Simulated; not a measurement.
CuO (Tenorite):

```
CELL_PARAMETERS angstrom
2.34185 -1.71130 0.00000
2.34185 1.71130 0.00000
-0.85003 0.00000 5.05787
ATOMIC_POSITIONS crystal
Cu 0.50000 0.00000 0.50000
Cu 0.00000 0.50000 0.00000
O 0.41840 0.58160 0.75000
O 0.58160 0.41840 0.25000
```

Base run:

| Item | Value |
| --- | --- |
| Program | unnamed code |
| Functional | PBE |
| Potentials or basis | built-in PAW earlier set |
| Cutoff | 930 eV |
| Density cutoff | 4650 eV |
| k mesh | 10 × 10 × 5 |
| Occupations | fermi-dirac, width 0.05 eV |
| Spin | no spin polarisation |

Its results: band gap on the k mesh none (metal or under the smearing width); pressure 5.7 GPa; largest force 0.261 eV/Å.

**Question.** The run is repeated on the same cell with these changes: potentials or basis from built-in PAW earlier set to SPMS NC; cutoff from 930 eV to 1034 eV; density cutoff from 4650 eV to 4136 eV. What comes out?

**Answer.** Band gap on the k mesh none (metal or under the smearing width); pressure 6.1 GPa; largest force 0.263 eV/Å.

Caveats: the run has no spin polarisation; semilocal functionals often make such compounds metallic where correlation or magnetic order opens a gap, which also shifts bond lengths.

Not every run made on this cell is shown here.

Of two timed runs behind this (PBE band structure; inputs of 4 atoms), the shorter took 26 s of wall time and the longer 68 s, on 2 threads of Intel Xeon Platinum 8259CL (Skylake/Cascade Lake) or Intel Xeon at 2.5 GHz (Skylake/Cascade Lake). The hosts were shared, so the times are rough. The program was a development build.
